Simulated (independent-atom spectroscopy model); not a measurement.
# NaCeSe₂: X-ray fluorescence

Material: NaCeSe₂, density 4.815 g/cm³ (from a DFT-relaxed cell). Simulated primary fluorescence of a thick homogeneous sample (Sherman equation, xraylib cascade cross sections); no secondary enhancement or detector response. Only a fixed set of main lines is modelled (Kα, Kβ; from Sc Lℓ, Lη, Lα, Lβ1-4,6,15, Lγ1-3; from Gd Mα and Mβ, which are rough), and Siegbahn partners within 80 eV are merged at their weighted mean. Lines under 1 keV or 0.3 % are left out.

Conditions: 8.048 keV photons, incidence 90°, take-off 30° from the surface.

```tsv
energy (keV)	assignment	relative intensity	depth (μm)
1.379	Se Lα1,2	0.57	0.30
4.289	Ce Lℓ	3.1	2.1
4.730	Ce Lη	1.4	2.5
4.838	Ce Lα1,2	100.0	2.6
5.263	Ce Lβ1	64.1	3.1
5.276	Ce Lβ4	7.6	3.1
5.363	Ce Lβ3	11.8	3.2
5.434	Ce Lβ6	1.1	3.3
5.613	Ce Lβ2,15	21.3	3.5
6.054	Ce Lγ1	9.0	2.6
6.335	Ce Lγ2,3	3.5	2.4
```

The depth is the 1/e sampling depth of each line in this geometry.

No peak is listed for Na: its lines are not excited, lie outside the range or fall under the cut.
